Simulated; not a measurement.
# ZrO2: short molecular dynamics

This session takes ZrO2 and sets out to follow short trajectories in a supercell.

The COD entry's cell or inner coordinates are ideal or old and differ from later refinements, so a difference from it is no clean test against experiment.

Computed with an electronic-structure code (DFT PBE, scalar-relativistic, plane waves, PAW, unless a step's input says otherwise).

## 1. The system as given

It takes space group Fm-3m (No. 225, cubic). The conventional cell has a = 5.070 Å, b = 5.070 Å, c = 5.070 Å, α = 90.00°, β = 90.00°, γ = 90.00°. Zr (site symmetry m-3m) is surrounded by 8 O at 2.20 Å. O (site symmetry -43m) is surrounded by 4 Zr at 2.20 Å.

Structure file:

```cif
data_structure
_symmetry_space_group_name_H-M 'P 1'
_symmetry_Int_Tables_number 1
_cell_length_a 3.5850
_cell_length_b 3.5850
_cell_length_c 3.5850
_cell_angle_alpha 60.000
_cell_angle_beta 60.000
_cell_angle_gamma 60.000
_cell_volume 32.58
loop_
_atom_site_label
_atom_site_type_symbol
_atom_site_fract_x
_atom_site_fract_y
_atom_site_fract_z
_atom_site_occupancy
Zr1 Zr 0.00000 0.00000 0.00000 1
O1 O 0.25000 0.25000 0.25000 1
O2 O 0.75000 0.75000 0.75000 1
```

The structure comes from the Crystallography Open Database.

## 2. Probe: one point at the start

The input, input.yaml:

```yaml
crystal:
  lattice:
    - [0.0, 2.535, 2.535]
    - [2.535, 0.0, 2.535]
    - [2.535, 2.535, 0.0]
  atoms:
    - { symbol: Zr, position: [0.0, 0.0, 0.0] }
    - { symbol: O, position: [0.25, 0.25, 0.25] }
    - { symbol: O, position: [0.75, 0.75, 0.75] }
basis:
  ecutwfc: 420
kpoints:
  mp_grid: { grid: [6, 6, 6] }
hamiltonian:
  xc: pbe
scf:
  occupations: { method: gaussian, width: 0.1 }
output:
  forces: true
  stress: true
  eigenvalues: true
```

Run with:

```
$ dft run input.yaml --threads 4 --pin off --max-ram 5120MiB --backend cpu --events-out ev --progress --plain --runs-dir out
```

The log of the run, shortened:

```text
[...]
SCF converged after 6 iterations
Free energy (F): -5323.801830 eV
[...]
E sigma→0 (E₀):  -5323.801830 eV
Fermi energy:    14.042543 eV
[...]
--- Forces (eV/Å), atoms counted from 1 ---
  atom   1  Zr    -0.00000000     0.00000000     0.00000000
  atom   2  O     -0.00000000     0.00000000     0.00000000
  atom   3  O      0.00000000     0.00000000    -0.00000000
[...]
--- Stress (GPa, compression-positive) ---
        6.763346      -0.000000      -0.000000
       -0.000000       6.763346      -0.000000
       -0.000000      -0.000000       6.763346
  P = ⅓ Tr σ = 6.7633 GPa (67.633 kbar)
--- Band table (eV; the first three rows and the last of 16) ---
  k-point 0: bands = ["-35.6791", "-13.5001", "-13.5001", "-13.5001", "-5.9087", "-3.3045", "7.0461", "7.0461", "7.0461", "11.8102", "11.8102", "11.8102", "15.7383", "15.7383", "19.0149", "21.8531"]
[...]
```

Run time: 0.81 s. Hardware: 4 threads of an x86-64 CPU, shared host; peak memory 0.34 GiB.

No relaxation comes first: the listed cell is the starting point.

## 3. The perfect supercell on the trajectory's mesh

The input, input.yaml:

```yaml
crystal:
  lattice:
    - [-2.535, 2.535, 5.07]
    - [-5.07, -2.535, 2.535]
    - [2.535, -2.535, 5.07]
  atoms:
    - { symbol: Zr, position: [0.0, 0.0, 0.0] }
    - { symbol: Zr, position: [0.3333333333, 0.3333333333, 0.0] }
    - { symbol: Zr, position: [0.1666666667, 0.6666666667, 0.5] }
    - { symbol: Zr, position: [0.5, 0.0, 0.5] }
    - { symbol: Zr, position: [0.6666666667, 0.6666666667, 0.0] }
    - { symbol: Zr, position: [0.8333333333, 0.3333333333, 0.5] }
    - { symbol: O, position: [0.2916666667, 0.6666666667, 0.125] }
    - { symbol: O, position: [0.625, 0.0, 0.125] }
    - { symbol: O, position: [0.4583333333, 0.3333333333, 0.625] }
    - { symbol: O, position: [0.7916666667, 0.6666666667, 0.625] }
    - { symbol: O, position: [0.9583333333, 0.3333333333, 0.125] }
    - { symbol: O, position: [0.125, 1.0, 0.625] }
    - { symbol: O, position: [0.875, 0.0, 0.375] }
    - { symbol: O, position: [0.2083333333, 0.3333333333, 0.375] }
    - { symbol: O, position: [0.0416666667, 0.6666666667, 0.875] }
    - { symbol: O, position: [0.375, 0.0, 0.875] }
    - { symbol: O, position: [0.5416666667, 0.6666666667, 0.375] }
    - { symbol: O, position: [0.7083333333, 0.3333333333, 0.875] }
  symmetry: { detect: false }
basis:
  ecutwfc: 420
kpoints:
  mp_grid: { grid: [2, 2, 2], shift: [0.5, 0.5, 0.5] }
hamiltonian:
  xc: pbe
scf:
  occupations: { method: gaussian, width: 0.1 }
output:
  forces: true
  stress: true
  eigenvalues: true
```

Run with:

```
$ dft run input.yaml --threads 4 --pin off --max-ram 5120MiB --backend cpu --events-out ev --progress --plain --runs-dir out
```

The log of the run, shortened:

```text
Warning: RAYON_NUM_THREADS=4 ignored (pool sized by the plan → 4); use --threads N
[...]
Pseudopotentials: kind: paw
Pseudopotential: Zr, paw, valence charge 12, recommended cutoff 420 eV (normal), Zr.paw
Pseudopotential: O, paw, valence charge 6, recommended cutoff 420 eV (normal), O.paw
Functional definition: PBE
[...]
Crystal: 18 atoms, lattice volume = 195.486 Å³
Basis set: ecut = 420 eV, 3833 PW (Γ), exchange–correlation on 90×90×90 points (8 copies of the dense FFT grid, shifted against one another)
Bands: 90, of which v1, the nominal top of the filled ones, is band 72 counted from 1 (71 counted from 0)
Symmetry: 1 space group operations
k-points: 4 of 8 (time reversal used)
[...]
SCF iter   1: F=—  HF=-31942.821936 eV  |F-HF|=—  |Δ(HF+E_count)|=         —  Δρ=2.17e-3  dr2=5.73e-3  ethr=1.77e-3  ⟨swp⟩=6.0  Hψ=1375  notcnv=0
[...]
SCF iter   7: F=-31942.820668 eV  HF=-31942.820668 eV  |F-HF|=4.76e-9  |Δ(HF+E_count)|=   9.63e-9  Δρ=2.27e-6  dr2=6.96e-9  ethr=6.94e-11  ⟨swp⟩=6.5  Hψ=1176  notcnv=0
[...]
SCF converged after 7 iterations
Free energy (F): -31942.820668 eV
[...]
E sigma→0 (E₀):  -31942.820668 eV
Fermi energy:    14.072269 eV
[...]
--- Forces (eV/Å), atoms counted from 1 ---
  atom   1  Zr    -0.00000462    -0.00000671     0.00000316
  atom   2  Zr     0.00000051    -0.00000051     0.00000573
  atom   3  Zr    -0.00000449     0.00000828     0.00000041
  atom   4  Zr     0.00000099     0.00000314    -0.00000484
  atom   5  Zr     0.00001232    -0.00000104    -0.00000026
  atom   6  Zr    -0.00000445    -0.00000335    -0.00000373
  atom   7  O      0.00298612     0.00300056    -0.00042456
  atom   8  O      0.00298747     0.00300033    -0.00042704
[...]
--- Stress (GPa, compression-positive) ---
        6.735179       0.012852       0.053480
        0.012852       6.658463       0.053478
        0.053480       0.053478       6.803397
  P = ⅓ Tr σ = 6.7323 GPa (67.323 kbar)
--- Band table (eV) ---
[...]
```

Run time: 2.6 s. Hardware: 4 threads of an x86-64 CPU, shared host; peak memory 0.64 GiB.

## 4. Dynamics at 1800 K

30 steps of 8 fs with a Nosé–Hoover thermostat, velocities drawn for 1800 K, at 1.06 times the reference volume.

input.yaml, as its differences from that of step 3:

```diff
@@ -2,5 +2,5 @@
   lattice:
-    - [-2.535, 2.535, 5.07]
-    - [-5.07, -2.535, 2.535]
-    - [2.535, -2.535, 5.07]
+    - [-2.5847185048, 2.5847185048, 5.1694370097]
+    - [-5.1694370097, -2.5847185048, 2.5847185048]
+    - [2.5847185048, -2.5847185048, 5.1694370097]
   atoms:
@@ -24,3 +24,2 @@
     - { symbol: O, position: [0.7083333333, 0.3333333333, 0.875] }
-  symmetry: { detect: false }
 basis:
@@ -32,3 +31,5 @@
 scf:
-  occupations: { method: gaussian, width: 0.1 }
+  occupations: { method: fermi_dirac, width: 0.1551 }
+  lower_state_search: "off"
+  convergence: { dr2_threshold: 1.0e-07 }
 output:
@@ -36,2 +37,8 @@
   stress: true
-  eigenvalues: true
+md:
+  timestep: 8.0
+  n_steps: 30
+  ensemble: nvt_nose_hoover
+  temperature: 1800.0
+  initial_velocities: maxwell_boltzmann
+  seed: 88769
```

Run with:

```
$ dft run input.yaml --threads 4 --pin off --max-ram 5120MiB --backend cpu --events-out ev --progress --plain --runs-dir out
```

The log of the run, shortened:

```text
Warning: md: disabling space-group detection — thermal motion breaks the input geometry's symmetry, so no spatial operation reduces the k-mesh or symmetrises the density; time reversal is kept, so that k and −k are solved as one point where they differ and the mesh holds both, and exact [...]
Warning: output.stress: scf.convergence.dr2_threshold = 1e-7 eV (the SCF's general default) is looser than the 1.8e-9 eV advised for a printed stress (1e-10 eV for each atom of the cell: 18). What an SCF threshold leaves in a stress goes as its square root, and in the free energy as the [...]
Warning: RAYON_NUM_THREADS=4 ignored (pool sized by the plan → 4); use --threads N
band count auto-derived: 94 (N_el = 144.0; filled up to band 72; 90 by the electrons, moments and atoms)
[...]
[... 4 set-up lines as earlier in the session ...]
[...]
Crystal: 18 atoms, lattice volume = 207.215 Å³
Basis set: ecut = 420 eV, 4021 PW (Γ), exchange–correlation on 90×90×90 points (8 copies of the dense FFT grid, shifted against one another)
Bands: 94, of which v1, the nominal top of the filled ones, is band 72 counted from 1 (71 counted from 0)
[... 1 set-up line as earlier in the session ...]
k-points: 4 of 8 (time reversal used)
[...]
SCF iter   1: F=—  HF=-31942.791322 eV  |F-HF|=—  |Δ(HF+E_count)|=         —  Δρ=2.08e-3  dr2=6.53e-3  ethr=1.77e-3  ⟨swp⟩=5.0  Hψ=1423  notcnv=0
[...]
md step     0: t =     0.00 fs  T =  1800.0 K  F+E_penalty+E_count = -31942.78841298 eV  E_kin = 3.955356 eV  conserved = -31938.83305701 eV  P_inst = -4.7658 GPa  (7 SCF iters)
[...]
md step     1: t =     8.00 fs  T =  1436.6 K  F+E_penalty+E_count = -31941.88259362 eV  E_kin = 3.156807 eV  conserved = -31938.72680782 eV  P_inst = -3.0473 GPa  (9 SCF iters)
[...]
SCF iter   2: F=—  HF=-31940.688242 eV  |F-HF|=—  |Δ(HF+E_count)|=   3.16e-2  Δρ=6.21e-3  dr2=5.61e-2  ethr=1.40e-4  ⟨swp⟩=2.0  Hψ=520  notcnv=0
```

## 5. The log goes on: dynamics (nvt_nose_hoover) at 1800 K, volume x 1.06

The log, continued, shortened:

```text
SCF iter   3: F=—  HF=-31940.684649 eV  |F-HF|=—  |Δ(HF+E_count)|=   3.59e-3  Δρ=3.36e-3  dr2=1.88e-2  ethr=3.89e-5  ⟨swp⟩=2.0  Hψ=532  notcnv=0
[...]
md step     2: t =    16.00 fs  T =   940.1 K  F+E_penalty+E_count = -31940.68128992 eV  E_kin = 2.065692 eV  conserved = -31938.62395340 eV  P_inst = 0.0521 GPa  (9 SCF iters)
[...]
md step     9: t =    72.00 fs  T =  1098.3 K  F+E_penalty+E_count = -31940.88526722 eV  E_kin = 2.413396 eV  conserved = -31938.87062811 eV  P_inst = 6.7848 GPa  (9 SCF iters)
[...]
md step    16: t =   128.00 fs  T =  1309.8 K  F+E_penalty+E_count = -31940.22927529 eV  E_kin = 2.878201 eV  conserved = -31938.59284395 eV  P_inst = 2.9482 GPa  (9 SCF iters)
[...]
md step    23: t =   184.00 fs  T =  1346.7 K  F+E_penalty+E_count = -31939.76634206 eV  E_kin = 2.959370 eV  conserved = -31938.61254056 eV  P_inst = 9.7612 GPa  (9 SCF iters)
[...]
E sigma→0 (E₀):  -31939.243019 eV
Entropy (-TS):   -0.000274 eV (-0.015 meV/atom)
Fermi energy:    13.079796 eV
[...]
--- Forces (eV/Å), atoms counted from 1 ---
  atom   1  Zr    -0.39657114    -0.99714037     0.22716844
  atom   2  Zr     2.74001229    -2.55503745     0.83284843
  atom   3  Zr    -0.60541693     0.90905186     0.99236140
  atom   4  Zr    -2.17251323     1.50520347    -1.74077948
  atom   5  Zr     0.96713747     0.93883907     1.50740602
  atom   6  Zr    -0.66653480     0.67411363    -1.37282697
  atom   7  O     -3.16942898    -0.90987398     0.82359664
  atom   8  O      1.33628342     1.62914827    -0.08255181
[...]
--- Stress (GPa, compression-positive) ---
        3.375864      -2.690866       2.107007
       -2.690866       2.768053      -2.090866
        2.107007      -2.090867       6.104187
  P = ⅓ Tr σ = 4.0827 GPa (40.827 kbar)
--- MD trajectory: 30 steps, t = 0.0 → 240.0 fs ---
  final state: T = 1467.8 K   F+E_penalty+E_count = -31939.24315562 eV   E_kin = 3.225336 eV
  conserved energy: peak-to-peak 3.711e-1 eV (2.062e-2 eV/atom) over 240.0 fs
```

It took 100 s on 4 threads of an x86-64 CPU, shared host; peak memory 0.73 GiB.

## 6. Traces and frames

Step by step (energy changes from step 0; pressure with its kinetic part):

```
time (fs)  T (K)  potential (meV/atom)  conserved (meV/atom)  pressure (GPa)
      0.0   1800                   0.0                  0.00            -4.8
      8.0   1437                  50.3                  5.90            -3.0
     16.0    940                 117.1                 11.62             0.1
     24.0    854                 123.1                  6.18             1.9
     32.0    791                 132.2                  5.96             3.4
     40.0    707                 148.5                  9.93             4.8
     48.0    860                 126.8                  3.86             5.2
     56.0    777                 141.5                  4.53             6.7
     64.0    722                 162.3                 14.45             8.3
     72.0   1098                 105.7                 -2.09             6.8
     80.0    794                 163.1                 11.76             8.2
     88.0    689                 182.6                 13.12             8.6
     96.0   1087                 134.3                  7.31             7.3
    104.0   1371                 109.2                  8.76             5.9
    112.0   1501                 101.6                  8.89             4.1
    120.0   1444                 116.1                  9.32             2.8
    128.0   1310                 142.2                 13.35             2.9
    136.0   1367                 135.4                  8.61             3.7
    144.0   1307                 150.2                 11.47             5.4
    152.0   1264                 161.4                 13.08             6.5
    160.0   1398                 146.0                  9.73             6.0
    168.0   1330                 158.7                  9.68             6.5
    176.0   1118                 195.6                 16.46             9.1
    184.0   1347                 167.9                 12.25             9.8
    192.0   1534                 141.3                  3.19             8.2
    200.0   1116                 209.2                 14.86             9.4
    208.0   1111                 214.8                 15.20             8.7
    216.0   1452                 172.0                  8.37             6.3
    224.0   1397                 188.3                 11.43             7.0
    232.0   1169                 229.3                 18.53             7.8
    240.0   1468                 197.0                 16.19             5.8
```

Positions and forces at chosen times:

```xyz
18
Lattice="-2.585 2.585 5.169 -5.169 -2.585 2.585 2.585 -2.585 5.169" Properties=species:S:1:pos:R:3:forces:R:3 pbc="T T T" time_fs=160.0 T_K=1398
Zr   -0.136   -0.120   -0.115    0.830    0.978    0.168
Zr   -2.633    0.192    2.657   -0.199   -2.869   -0.128
Zr   -2.598   -2.503    5.064    0.799   -1.013    0.246
Zr    0.058   -0.142    5.215    1.102    0.753   -1.000
Zr   -5.117    0.095    5.439   -1.493   -0.908   -0.492
Zr   -2.476    0.070    7.512   -1.962    1.152    2.484
O    -3.572   -1.254    3.991   -1.624    0.736   -0.626
O    -1.350    1.137    3.801   -0.040    1.465   -1.194
O    -1.369   -1.259    6.576    1.650   -1.642    0.248
O    -3.995   -1.496    9.248   -0.858    0.010    0.137
O    -3.926    1.324    6.629    0.865   -1.458    0.039
O    -3.935   -3.861    6.194    1.544   -0.817    0.117
O    -1.416    1.157    6.091   -0.054    0.777    1.584
O    -1.143   -1.314    4.132   -0.062   -1.502   -0.875
O    -1.175   -4.048    6.734   -1.223    0.327   -0.461
O     1.344   -1.577    6.338   -0.799    2.128   -0.584
O    -3.917   -1.396    6.426   -0.109    0.938    1.545
O    -1.521   -1.332    9.222    1.633    0.944   -1.208
18
Lattice="-2.585 2.585 5.169 -5.169 -2.585 2.585 2.585 -2.585 5.169" Properties=species:S:1:pos:R:3:forces:R:3 pbc="T T T" time_fs=240.0 T_K=1468
Zr    0.119   -0.057   -0.091   -0.397   -0.997    0.227
Zr   -2.837    0.132    2.574    2.740   -2.555    0.833
Zr   -2.522   -2.649    4.999   -0.605    0.909    0.992
Zr    0.229   -0.169    5.306   -2.173    1.505   -1.741
Zr   -5.191   -0.102    5.206    0.967    0.939    1.507
Zr   -2.627    0.119    7.835   -0.667    0.674   -1.373
O    -3.758   -1.151    3.903   -3.169   -0.910    0.824
O    -1.507    1.294    3.671    1.336    1.629   -0.083
O    -1.218   -1.201    6.731   -1.481    1.789   -4.132
O    -4.005   -1.370    9.214    2.797   -1.087   -0.587
O    -3.905    1.251    6.450    0.650    0.953   -0.828
O    -3.885   -3.716    6.218   -1.079    0.677    1.819
O    -1.121    1.325    6.345   -2.234    0.593   -1.329
O    -1.499   -1.107    4.072    3.364   -1.699    0.103
O    -1.374   -3.832    6.430    0.381   -0.303    1.102
O     1.329   -1.482    6.290    0.711    1.016    0.164
O    -4.031   -1.006    6.810   -0.771   -2.606   -1.132
O    -1.410   -1.126    8.921   -0.372   -0.527    3.634
```

Pair distribution functions g(r) over the second half, up to half the cell's height:

```
r (Å)  O-Zr  O-O
 1.65   0.0  0.0
 1.75   0.1  0.0
 1.85   0.2  0.0
 1.95   2.0  0.0
 2.05   4.0  0.0
 2.15   4.7  0.1
 2.25   4.5  0.3
 2.35   2.9  0.7
 2.45   1.8  2.8
 2.55   0.8  2.7
```

## 7. Summary of results

```
                                                 quantity                 value
               mean temperature, second half (1800 K run)  1321 K, spread 130 K
                  mean pressure, second half (1800 K run)               6.6 GPa
mean potential energy above the perfect cell (1800 K run)          172 meV/atom
       mean square move, first to last frame (1800 K run)    O 0.07, Zr 0.05 Å²
      largest change of the conserved energy (1800 K run)        18.53 meV/atom
```

Over the second half of the 1800 K run the temperature averages 1321 K, with a standard deviation of 130 K. The conserved energy moves by 18.53 meV/atom, 8.0 % of the kinetic energy at the starting temperature. Among the stored frames no atom gets farther than 0.5 Å from its first place (drift of the whole removed), against a shortest distance of 2.24 Å, so within this short run the atoms stay near their sites. The time step is far too long for these atoms, so these means are no properties of the system. Runs this short are not equilibrated, so the means are rough.
